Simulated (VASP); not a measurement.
Crystal: SnAs.

```xyz
2
Lattice="0.0000 2.8405 2.8405 2.8405 0.0000 2.8405 2.8405 2.8405 0.0000" Properties=species:S:1:pos:R:3 pbc="T T T"
Sn    0.0000    0.0000    0.0000
As    2.8405    2.8405    2.8405
```

| Item | Value |
| --- | --- |
| Program | VASP 6.6.1 |
| Task | relaxation of cell and atoms |
| Functional | PBEsol |
| Potentials or basis | VASP PAW PBE potentials, release 64 (Sn_d, As) |
| Cutoff | 520 eV |
| k mesh | 8 × 8 × 8 |
| Occupations | gaussian, width 0.1 eV |
| Spin | no spin polarisation |

At the start: pressure 1.5 GPa; volume 22.92 Å³/atom.

Problem. Where does the relaxation end?

Solution. Over 3 steps the energy falls by 2.0 meV/atom and the volume is 23.38 Å³/atom (+2.0 %); space group Fm-3m (No. 225, to 0.05 Å).

Step by step:
| step | energy change (eV) | largest force (eV/Å) | pressure (GPa) | volume (Å³) |
| --- | --- | --- | --- | --- |
| 1 | 0.0000 | 0.0000 | 1.46 | 45.84 |
| 2 | -0.0030 | 0.0000 | -0.92 | 47.23 |
| 3 | -0.0041 | 0.0000 | -0.01 | 46.75 |

Final structure:
```
CELL_PARAMETERS angstrom
0.00000 2.85931 2.85931
2.85931 0.00000 2.85931
2.85931 2.85931 0.00000
ATOMIC_POSITIONS crystal
Sn 0.00000 0.00000 0.00000
As 0.50000 0.50000 0.50000
```

Caveat: the PAW data sets were made with another functional, which shifts forces and pressure a little.

Time and hardware: the PBEsol cell relaxation behind this (2 atoms in its input) needed 70 s (wall time) on one MPI rank of AMD EPYC 7R43 (Zen 3). Command: `mpirun -np 1 vasp_std > vasp.out`. The host was shared, so the time is rough.
